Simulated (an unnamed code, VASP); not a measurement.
## Cross-check of Sr2MnClO3 between VASP and the unnamed code

One calculation is typed for both programs; each brings its own data sets. How far apart do they land? The cell is taken from a series of runs on this material, whose earlier steps may have relaxed, scaled, displaced or heated it; both programs get it as it stands.

Program: the unnamed code. Level of theory: plane waves, with VASP 6.6.1 beside it; PBEsol, DFT+U. Results are calculated unless marked as measured.

### 1. Set-up

It takes space group P4/nmm (No. 129, tetragonal). The conventional cell has a = 3.842 Å, b = 3.842 Å, c = 14.737 Å, α = 90.00°, β = 90.00°, γ = 90.00°. Nearest to Sr lie 4 O at 2.54 Å and 5 Cl at 2.98 to 3.39 Å and 4 Mn at 3.35 Å. Nearest to Sr lie 9 O at 2.42 to 2.82 Å. Nearest to Mn lie 5 O at 1.95 to 2.02 Å. Nearest to Cl lie 5 Sr at 2.98 to 3.39 Å and 1 Mn at 3.18 Å. O has 2 Mn at 1.95 Å and 4 Sr at 2.54 to 2.82 Å nearest. Nearest to O lie 1 Mn at 2.02 Å and 5 Sr at 2.42 to 2.73 Å. Farther neighbours and most contacts between anions are not listed.

### 2. The unnamed code: relaxation of cell and atoms, PBEsol, DFT+U

The unnamed code runs on its PAW soft_1 files.

The relaxed volume is the usual yardstick between codes: in a stiff, nearly cubic crystal its relative difference is about their pressure difference at one cell divided by the bulk modulus.

The input, input.yaml:

```yaml
crystal:
  lattice:
    - [3.8417, 0.0, 0.0]
    - [0.0, 3.8417, 0.0]
    - [0.0, 0.0, 14.7372]
  atoms:
    - { symbol: Sr, position: [0.5, 0.0, 0.34372] }
    - { symbol: Sr, position: [0.0, 0.5, 0.65628] }
    - { symbol: Sr, position: [0.5, 0.0, 0.09083] }
    - { symbol: Sr, position: [0.0, 0.5, 0.90917] }
    - { symbol: Mn, position: [0.0, 0.5, 0.2103], spin: 4.0 }
    - { symbol: Mn, position: [0.5, 0.0, 0.7897], spin: 4.0 }
    - { symbol: Cl, position: [0.0, 0.5, 0.4264] }
    - { symbol: Cl, position: [0.5, 0.0, 0.5736] }
    - { symbol: O, position: [0.0, 0.0, 0.2311] }
    - { symbol: O, position: [0.5, 0.5, 0.2311] }
    - { symbol: O, position: [0.5, 0.5, 0.7689] }
    - { symbol: O, position: [0.0, 0.0, 0.7689] }
    - { symbol: O, position: [0.0, 0.5, 0.0734] }
    - { symbol: O, position: [0.5, 0.0, 0.9266] }
magnetization:
  spin_polarized: true
kpoints:
  mp_grid: { grid: [7, 7, 2] }
scf:
  occupations: { method: fermi_dirac, width: 0.05 }
hamiltonian:
  xc: pbesol
  pseudopotentials: { kind: paw, paw: { folder: soft_1 }, xc_functional: pbe }
  hubbard:
    sites: [{ species: Mn, l: d, u_eff: 3.9 }]
    projectors: ortho-atomic
relax:
  f_tol: 0.01
  max_steps: 60
  cell: { stress_tol: 0.02 }
output:
  forces: true
  stress: true
```

The run is started by

```bash
> dft run input.yaml --threads 4 --pin off --max-ram 8192MiB --backend cpu --events-out ev --progress --plain --runs-dir out
```

Numbers of over 12 decimals in the logs are rounded to 6 here.

The program printed:

```text
Engine: dft, x86_64-unknown-linux-gnu
Pseudopotentials: kind: paw
Pseudopotential: Sr, paw, valence charge 10, recommended cutoff 420 eV (normal), soft_1/Sr.paw
Pseudopotential: Mn, paw, valence charge 15, recommended cutoff 420 eV (normal), soft_1/Mn.paw
Pseudopotential: Cl, paw, valence charge 7, recommended cutoff 420 eV (normal), soft_1/Cl.paw
Pseudopotential: O, paw, valence charge 6, recommended cutoff 420 eV (normal), soft_1/O.paw
Functional definition: PBEsol
  exchange = pbesol_x
  correlation = pbesol_c
Crystal: 14 atoms, lattice volume = 217.501 Å³
Basis set: ecut = 420 eV, 4273 PW (Γ), exchange–correlation on 54×54×200 points (8 copies of the dense FFT grid, shifted against one another)
Bands: 78, of which v1, the nominal top of the filled ones, is band 60 counted from 1 (59 counted from 0)
Symmetry: 16 space group operations
Space group: P4/nmm (ITA 129), of the structure as read, at distance tolerance 6.0e-5 Å
Magnetic group: BNS 129.411 (UNI 1071), of the structure as read, at distance tolerance 6.0e-5 Å
k-points: 20 of 98
Non-local potential: Sr, projectors of the file, l = 0: 3, l = 1: 2, l = 2: 2
Non-local potential: Mn, projectors of the file, l = 0: 3, l = 1: 2, l = 2: 3, l = 3: 1
Non-local potential: Cl, projectors of the file, l = 0: 2, l = 1: 2, l = 2: 1
Non-local potential: O, projectors of the file, l = 0: 2, l = 1: 2, l = 2: 1
PAW form: soft (Blöchl's): semilocal exchange-correlation on the pseudo side does not see the compensation charge
PAW frozen core: Sr, regenerated for the run's functional, and the local potential with it (the file was generated under x = pbe(κ = 0.804, μ = 0.219515), c = pbe(β = 0.066725))
PAW frozen core: Mn, regenerated for the run's functional, and the local potential with it (the file was generated under x = pbe(κ = 0.804, μ = 0.219515), c = pbe(β = 0.066725))
PAW frozen core: Cl, regenerated for the run's functional, and the local potential with it (the file was generated under x = pbe(κ = 0.804, μ = 0.219515), c = pbe(β = 0.066725))
PAW frozen core: O, regenerated for the run's functional, and the local potential with it (the file was generated under x = pbe(κ = 0.804, μ = 0.219515), c = pbe(β = 0.066725))
PAW one-centre angular grid: Sr, 110 points (default); XC on 64 Gauss nodes
PAW one-centre angular grid: Mn, 590 points (default); XC on 64 Gauss nodes
PAW one-centre angular grid: Cl, 110 points (default); XC on 64 Gauss nodes
PAW one-centre angular grid: O, 110 points (default); XC on 64 Gauss nodes
Initial density: superposition of atomic densities (chi_scale 0.1, normalization cell, long waves kept whole (reshape's long-wave potential 1.19 eV rms))
Starting moments: Σ|m| = 8 μB on 2 of 14 sites
Initial wavefunctions: pseudopotential atomic-orbital guess
Functional: x = pbesol(κ = 0.804, μ = 0.123457), c = pbesol(β = 0.046)
SCF iter   1: F=—  HF=-27218.862801 eV  |F-HF|=—  |Δ(HF+E_count)|=         —  Δρ=8.52e-2 (↑8.19e-2 ↓8.52e-2)  dr2=2.14e2  dr2_m=2.12e-1  M=7.492 μB ∫|m|=7.893 μB  β_m=0.30  ethr=3.10e-3  ⟨swp⟩=10.6  Hψ=16815  notcnv=0  defer=19
preconditioner: auto → Kerker (q_TF=auto, 2.471 Å⁻¹)  [metal: Δε(μ)=0.009 eV  Ē_g=12.677 eV  σ=0.050 eV  W_gap=0.04  n_scr=66 (ndim 8)  ℏωp=24.7 eV  f_vac=0.000  D(μ)=12.28/eV (n_scr^D=110)]
spin=Collinear: Kerker preconditioning applied to the charge; magnetization (m = ρ↑ − ρ↓) channel mixes plain (no charge-response kernel on spin).
SCF iter   2: F=—  HF=-27211.586260 eV  |F-HF|=—  |Δ(HF+E_count)|=    7.28e0  Δρ=3.27e-2 (↑2.62e-2 ↓3.27e-2)  dr2=1.75e1  dr2_m=4.45e-1  M=8.011 μB ∫|m|=8.683 μB  β_m=1.00  ethr=3.10e-3  ⟨swp⟩=3.5  Hψ=7144  notcnv=0  defer=248
SCF iter   3: F=—  HF=-27210.654927 eV  |F-HF|=—  |Δ(HF+E_count)|=   9.31e-1  Δρ=1.66e-2 (↑1.47e-2 ↓1.66e-2)  dr2=1.42e1  dr2_m=5.11e-2  M=8.059 μB ∫|m|=8.922 μB  β_m=1.00  ethr=3.10e-3  ⟨swp⟩=2.5  Hψ=6273  notcnv=0  defer=400
SCF iter   4: F=—  HF=-27209.649396 eV  |F-HF|=—  |Δ(HF+E_count)|=    1.01e0  Δρ=1.47e-2 (↑1.47e-2 ↓8.87e-3)  dr2=8.07e0  dr2_m=3.24e-2  M=8.043 μB ∫|m|=8.943 μB  β_m=0.30  ethr=3.10e-3  ⟨swp⟩=3.7  Hψ=6886  notcnv=0  defer=386
Mixer restart at iter 4: flushing history
spin-set hold released at iteration 4 (site moments contracting): the magnetisation degrees of freedom join the quasi-Newton model from the next iteration; the mixer history was flushed
SCF iter   5: F=—  HF=-27209.397608 eV  |F-HF|=—  |Δ(HF+E_count)|=   2.52e-1  Δρ=6.70e-3 (↑6.46e-3 ↓6.70e-3)  dr2=5.56e0  dr2_m=4.22e-3  M=8.002 μB ∫|m|=8.760 μB  β_m=0.43  ethr=3.10e-3  ⟨swp⟩=2.2  Hψ=3500  notcnv=0  defer=384
SCF iter   6: F=—  HF=-27209.257561 eV  |F-HF|=—  |Δ(HF+E_count)|=   1.40e-1  Δρ=4.71e-3 (↑4.71e-3 ↓4.62e-3)  dr2=4.37e0  dr2_m=4.29e-3  M=8.000 μB ∫|m|=8.654 μB  β_m=0.47  ethr=3.10e-3  ⟨swp⟩=2.0  Hψ=3353  notcnv=0  defer=375
[...]
SCF iter   8: F=—  HF=-27208.442073 eV  |F-HF|=—  |Δ(HF+E_count)|=   1.85e-1  Δρ=4.67e-3 (↑4.67e-3 ↓4.39e-3)  dr2=8.87e-1  dr2_m=6.84e-4  M=8.000 μB ∫|m|=8.622 μB  β_m=1.00  ethr=1.42e-3  ⟨swp⟩=3.8  Hψ=3428  notcnv=0  defer=379
[...]
SCF iter  20: F=—  HF=-27208.320128 eV  |F-HF|=—  |Δ(HF+E_count)|=   1.07e-6  Δρ=5.20e-5 (↑5.20e-5 ↓4.99e-5)  dr2=3.31e-5  dr2_m=3.85e-7  M=8.000 μB ∫|m|=8.524 μB  β_m=0.85  ethr=4.72e-8  ⟨swp⟩=2.0  Hψ=3536  notcnv=0  defer=381
SCF iter  21: F=—  HF=-27208.320122 eV  |F-HF|=—  |Δ(HF+E_count)|=   5.66e-6  Δρ=2.39e-5 (↑2.18e-5 ↓2.39e-5)  dr2=9.99e-6  dr2_m=6.13e-8  M=8.000 μB ∫|m|=8.524 μB  β_m=0.86  ethr=2.76e-8  ⟨swp⟩=2.0  Hψ=4501  notcnv=0  defer=381
SCF iter  22: F=—  HF=-27208.320121 eV  |F-HF|=—  |Δ(HF+E_count)|=   1.15e-6  Δρ=1.96e-5 (↑1.24e-5 ↓1.96e-5)  dr2=2.75e-6  dr2_m=8.24e-8  M=8.000 μB ∫|m|=8.524 μB  β_m=0.93  ethr=8.32e-9  ⟨swp⟩=2.0  Hψ=3481  notcnv=0  defer=381
SCF iter  23: F=—  HF=-27208.320121 eV  |F-HF|=—  |Δ(HF+E_count)|=   2.07e-7  Δρ=1.17e-5 (↑1.17e-5 ↓6.44e-6)  dr2=1.01e-6  dr2_m=2.75e-8  M=8.000 μB ∫|m|=8.524 μB  β_m=0.88  ethr=2.29e-9  ⟨swp⟩=2.0  Hψ=4645  notcnv=0  defer=381
SCF iter  24: F=—  HF=-27208.320120 eV  |F-HF|=—  |Δ(HF+E_count)|=   1.74e-7  Δρ=2.80e-6 (↑2.80e-6 ↓1.79e-6)  dr2=1.64e-7  dr2_m=2.38e-9  M=8.000 μB ∫|m|=8.524 μB  β_m=0.94  ethr=8.39e-10  ⟨swp⟩=2.3  Hψ=4223  notcnv=0  defer=381
SCF iter  25: F=—  HF=-27208.320120 eV  |F-HF|=—  |Δ(HF+E_count)|=   4.50e-9  Δρ=1.31e-6 (↑1.31e-6 ↓7.96e-7)  dr2=1.15e-7  dr2_m=4.22e-10  M=8.000 μB ∫|m|=8.524 μB  β_m=0.97  ethr=8.33e-11  ⟨swp⟩=2.0  Hψ=5663  notcnv=0
SCF iter  26: F=-27208.320120 eV  HF=-27208.320120 eV  |F-HF|=6.48e-8  |Δ(HF+E_count)|=   1.08e-8  Δρ=6.36e-7 (↑5.86e-7 ↓6.36e-7)  dr2=6.71e-8  dr2_m=1.31e-10  M=8.000 μB ∫|m|=8.524 μB  ethr=8.33e-11  ⟨swp⟩=2.0  Hψ=4304  notcnv=0
SCF 1 converged in 26 iterations: F = -27208.320120 eV  dr2 = 6.71e-8
a single-point calculation of the run's input, under the relaxation's own `scf.mixing.negative_modes` where the relaxation goes by `scf.lower_state_search: light` itself or types `scf.max_iter`, was made at the relaxed geometry, from the atoms, in 26 SCF iterations in all. It converged +0.0 meV from the relaxation's final energy, with moments (0.00, 0.00, 0.00, 0.00, 3.37, 3.37, 0.01, 0.01, -0.03, -0.03, -0.03, -0.03, 0.05, 0.05 Bohr magnetons, atom by atom), which does not count as lower, and the relaxation's result stands. No further magnetic order was relaxed to its end, and one can end lower (see `relax.adjacent_minimum`).
SCF converged after 10 iterations
Magnetization: 8.0000 μB (64.0000 up, 56.0000 down)
Absolute magnetization: 8.5554 μB (∫|ρ↑−ρ↓|, with the PAW one-centre terms)
Spin contamination: 0.2405 ħ² per cell (⟨S²⟩ above its minimum at these occupations)
Per-site moments (μB) at R_I (Å): [(0.00401021, 1.040713), (0.00401021, 1.040713), (0.00366702, 0.992403), (0.00366702, 0.992403), (3.367379, 0.806415), (3.367379, 0.806415), (0.011643, 1.227186), (0.011643, 1.227186), (-0.032266, 0.806415), (-0.032266, 0.806415), (-0.032266, 0.806415), (-0.032266, 0.806415), (0.054542, 0.823978), (0.054542, 0.823978)]
Free energy (F): -27208.320120 eV
Harris-Foulkes:  -27208.320120 eV  (|F-HF|=3.64e-12)
Internal energy: -27208.306614 eV  (E = F + TS)
E sigma→0 (E₀):  -27208.313367 eV
Entropy (-TS):   -0.013507 eV (-0.965 meV/atom)
Fermi energy:    9.159073 eV
--- Per-component energies (eV) ---
  E_band       = -885.825781
  E_kinetic    = 2882.065767
  E_local      = -13257.716778  (includes V_loc(G=0)·N_el)
  E_nonlocal   = 2233.016074
  E_hartree    = 5039.075095
  E_xc         = -1554.610889
  E_vxc        = -1684.089860  (∫ρ·V_xc dr)
  E_hubbard    = 3.395089  (on-site DFT+U / exact-exchange correction)
  E_vhub       = -13.373474  (the Hubbard potential's part of the band-sum identity)
  E_paw        = -15375.034377  (= ΣΔE_a)
  E_vpaw       = -1123.882624  (= ΣTr[D̂ρ^β])
  E_aug_tail   = 0.005046  (compensation charges beyond the density's cutoff)
  E_ewald      = -7179.746925
  E_core_change = 1.245285  (= ΣΔE_core)
  E_smearing   = -0.013507  (= −TS)
  E_closure    = -0.000000  (closes the sum)
  Σ components = -27208.320120   (vs F -27208.320120, Δ=0.00e0)
--- Forces (eV/Å), atoms counted from 1 ---
  atom   1  Sr     0.00000000     0.00000000    -0.00136662
  atom   2  Sr     0.00000000     0.00000000     0.00136662
  atom   3  Sr     0.00000000     0.00000000    -0.00056927
  atom   4  Sr     0.00000000     0.00000000     0.00056927
  atom   5  Mn     0.00000000     0.00000000     0.00071100
  atom   6  Mn     0.00000000    -0.00000000    -0.00071100
  atom   7  Cl     0.00000000     0.00000000     0.00102877
  atom   8  Cl     0.00000000     0.00000000    -0.00102877
  atom   9  O     -0.00000000     0.00000000     0.00107530
  atom  10  O      0.00000000     0.00000000     0.00107530
  atom  11  O     -0.00000000     0.00000000    -0.00107530
  atom  12  O      0.00000000     0.00000000    -0.00107530
  atom  13  O      0.00000000     0.00000000    -0.00112090
  atom  14  O      0.00000000     0.00000000     0.00112090
  max |Σ_I F_I| component: 6.94e-18 eV/Å
--- Stress (GPa, compression-positive) ---
        0.007345       0.000000       0.000000
        0.000000       0.007345       0.000000
        0.000000       0.000000      -0.004030
  P = ⅓ Tr σ = 0.0036 GPa (0.036 kbar)
--- Relaxed structure (8 steps of the walk, 8 accepted, 2 SCFs on fresh bases) ---
  F+E_penalty+E_count = -27208.32012033 eV   max|allowed force component| = 1.367e-3 eV/Å   (the final SCF, on the basis selected at the relaxed cell)
  cell:  # Å, volume = 216.3368 Å³
    - [3.867198, 0, 0.0]
    - [0, 3.867198, 0.0]
    - [0.0, 0.0, 14.465640]
  atoms:
    - { symbol: Sr, position: [0.5, 0, 0.344105] }
    - { symbol: Sr, position: [0, 0.5, 0.655895] }
    - { symbol: Sr, position: [0.5, 0, 0.092245] }
    - { symbol: Sr, position: [0, 0.5, 0.907755] }
    - { symbol: Mn, position: [0, 0.5, 0.212156] }
    - { symbol: Mn, position: [0.5, 0, 0.787844] }
    - { symbol: Cl, position: [0, 0.5, 0.425107] }
    - { symbol: Cl, position: [0.5, 0, 0.574893] }
    - { symbol: O, position: [0, 0, 0.232072] }
    - { symbol: O, position: [0.5, 0.5, 0.232072] }
    - { symbol: O, position: [0.5, 0.5, 0.767928] }
    - { symbol: O, position: [0, 0, 0.767928] }
    - { symbol: O, position: [0, 0.5, 0.074068] }
    - { symbol: O, position: [0.5, 0, 0.925932] }
```

It took 1.7 min on 4 threads of AMD EPYC 9R14 (Zen 4), shared host; peak memory 1.2 GiB.

(Part 1 of 2 ends here.)

[Lines on the potential files, build, host, timing and source positions are cut from VASP's logs without a mark.]

[Logs are printed without paths, hosts, clocks, repeated set-up lines and the standing remarks that a program may print on its own settings, such as how far it seeks lower states.]

[Hosts, paths, dates, database ids (printed as entryN), source tags and the programs' standing remarks are cut or masked in the printed files.]

[VASP runs that did not converge can be left out without a line of their own.]
